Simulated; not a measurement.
Strain and the gap of ZnCdSe2 (P-4m2)

ZnCdSe2 (P-4m2) from a database of computed structures, relaxed with r2SCAN. The symmetry is P-4m2 (No. 115, tetragonal); conventional cell a = 4.150 Å, c = 5.957 Å, 25.65 Å³ an atom. Around Zn lie 4 Se at 2.47 Å; around Cd lie 4 Se at 2.64 Å; around Se lie 2 Zn at 2.47 Å and 2 Cd at 2.64 Å.

The axes x, y and z are those of this cell:
```xyz
4
Lattice="4.1498 0.0000 0.0000 0.0000 4.1498 0.0000 0.0000 0.0000 5.9569" Properties=species:S:1:pos:R:3 pbc="T T T"
Zn    2.0749    2.0749    2.9785
Cd    0.0000    0.0000    0.0000
Se    0.0000    2.0749    4.3260
Se    2.0749    0.0000    1.6309
```

Unstrained: The PBE gap is direct at Γ: 0.787 eV. The r2SCAN gap is direct at Γ: 1.303 eV. HSE06 gives a direct gap of 1.807 eV at Γ. Meshes: PBE 6×6×4, r2SCAN 6×6×4, HSE06 4×4×4. Strains are changes of length per length. After each strain the atoms were relaxed again with r2SCAN within the symmetry that the strain leaves, so tilts or polar shifts that break it weren't tested; points keep the names that they have in the unstrained zone. Calculated for a static, non-magnetic cell.

Changes of the least gap in eV (an overlap counts as a negative gap):
```
                           strain  volume change (%)  space group     PBE  r2SCAN   HSE06  energy rise, r2SCAN (meV/atom)
         uniaxial +1.92 % along z               +1.9        P-4m2  -0.078  -0.082  -0.088                             2.2
         uniaxial +4.57 % along x               +4.6         Pmm2  -0.211  -0.229  -0.243                            14.5
         uniaxial -2.05 % along y               -2.0         Pmm2  -0.014  -0.012       –                             3.1
isotropic -0.72 % on every length               -2.1        P-4m2  +0.061  +0.066  +0.071                             2.2
```

Uniaxial +1.92 % along z, other directions held. HSE06: the gap goes from 1.807 to 1.719 eV (-0.088 eV); with r2SCAN the top three valence levels at Γ, grouped 2+1 from the top over 154 meV, become 2+1 over 209 meV. Stress change with r2SCAN, compression positive: xx -0.89, yy -0.89, zz -1.46 GPa.

Uniaxial +4.57 % along x, other directions held. HSE06: the gap goes from 1.807 to 1.564 eV (-0.243 eV); with r2SCAN the top three valence levels at Γ, grouped 2+1 from the top over 154 meV, become 1+1+1 over 204 meV. Stress change with r2SCAN, compression positive: xx -3.79, yy -1.19, zz -2.00 GPa.

Uniaxial -2.05 % along y, other directions held. r2SCAN: the gap goes from 1.303 to 1.291 eV (-0.012 eV); with r2SCAN the top three valence levels at Γ, grouped 2+1 from the top over 154 meV, become 1+1+1 over 255 meV. Stress change with r2SCAN, compression positive: xx +0.68, yy +1.95, zz +1.07 GPa.

Isotropic -0.72 % on every length. HSE06: the gap goes from 1.807 to 1.878 eV (+0.071 eV); with r2SCAN the top three valence levels at Γ, grouped 2+1 from the top over 154 meV, become 2+1 over 162 meV. Stress change with r2SCAN, compression positive: xx +1.30, yy +1.30, zz +1.34 GPa. For HSE06, dE_g/d ln V = -3.3 eV over this step.

Spin-orbit coupling is left out.

The meshes of the hybrids are coarse, so their gaps aren't converged to the digits shown.

The splittings at Γ are without spin-orbit coupling, which regroups them where it is of like size or larger.

Wall times with 4 atoms in the input: PBE single point (5 runs), 7.1 to 13 s each; r2SCAN single point (5 runs), 16 to 26 s each; HSE06 single point (4 runs), 3.3 to 5 min each. They ran on 4 threads of Intel Xeon at 2.5 GHz (Skylake/Cascade Lake). Launch command: `dft run input.yaml --threads 4 --pin off --max-ram 4608MiB --backend cpu --events-out ev --progress --plain --runs-dir out`. The times give a sense of scale, and aren't a controlled comparison. The hosts were shared with other jobs. The program was a development build.
